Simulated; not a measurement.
Structure: LaSF (started from an entry of an open crystallographic database), at its r2SCAN minimum. Around La lie 4 F at 2.58 Å and 5 S at 2.94–2.98 Å; around S lie 5 La at 2.94–2.98 Å; around F lie 4 La at 2.58 Å.

Space group P4/nmm:1 (No. 129). a = 4.054 Å, b = 4.054 Å, c = 6.972 Å, α = 90.00°, β = 90.00°, γ = 90.00°

| atom | site | symmetry | x | y | z |
| --- | --- | --- | --- | --- | --- |
| La | 2c | 4mm | 0.5000 | 0.0000 | 0.2299 |
| S | 2c | 4mm | 0.5000 | 0.0000 | 0.6516 |
| F | 2a | -4m2 | 0.0000 | 0.0000 | 0.0000 |

The questions ask for values computed with an electronic-structure code on this geometry. The values are computed, non-magnetic, and not measurements.

Given (6×6×4 mesh): With LDA the gap is 1.34 eV and direct, at Γ.

Question: How does the gap change from LDA to PBE+SOC (6×6×4)?

Answer: PBE+SOC gives a direct gap of 1.46 eV at Γ. Spin-orbit coupling itself accounts for -0.03 eV. The gap differs by +0.12 eV from LDA's.

Question: What does DDH-PBE0 give for the gap (4×4×2 mesh)?

Answer: DDH-PBE0 gives a direct gap of 2.64 eV at Γ. The share of exact exchange is 0.177. The gap differs by +1.30 eV from LDA's.

Question: How does the gap change from LDA to PBE0 (4×4×2)?

Answer: With PBE0 the gap is 3.11 eV and direct, at Γ. The gap differs by +1.77 eV from LDA's.

Question: How does the gap change from LDA to r2SCAN0 (4×4×2)?

Answer: With r2SCAN0 the gap is 3.37 eV and direct, at Γ. The gap differs by +2.03 eV from LDA's.

Question: How strongly does the crystal screen a field with clamped ions (PBE)?

Answer: The clamped-ion dielectric constant comes out as 6.05 along x and y, 4.87 along z. Born charges, averaged over directions: La +4.23, S -2.45, F -1.77 e. The program notes that the ground state's band table doesn't vouch for all the bands that the response reads.

Question: Relaxed again with PBEsol, is the cell stable at the zone centre, and where do its optical modes lie?

Answer: The zone-centre optical frequencies run from 90 to 334 cm⁻¹, none imaginary (the rest of the zone wasn't tested). With the long-range field the highest mode reaches 392 cm⁻¹. By the program's warning the force constants, and with them frequencies and ε⁰, aren't converged on this mesh.

Only the levels marked +SOC include spin-orbit coupling.

The meshes of the hybrids are coarse, so their gaps aren't converged to the digits shown.

Time and hardware: 11 timed runs behind this took 3.8 to 37 s of wall time each (median 19 s), on 2 threads of AMD EPYC 7R13 (Zen 3), plus one NVIDIA H100 GPU for 6 of the runs. Of these: LDA single point (6 atoms), 3.8 s on 2 threads; PBE band structure (6 atoms), 5.9 s on 2 threads; PBEsol phonon run, 17 s on one NVIDIA H100 GPU, with 2 threads; PBE0 single point (6 atoms), 19 s on one NVIDIA H100 GPU, with 2 threads; r2SCAN0 single point (6 atoms), 36 s on one NVIDIA H100 GPU, with 2 threads; r2SCAN relaxation (6 atoms), 37 s on 2 threads. The times give a sense of scale, and aren't a controlled comparison. The hosts were shared, and the program was a development build.
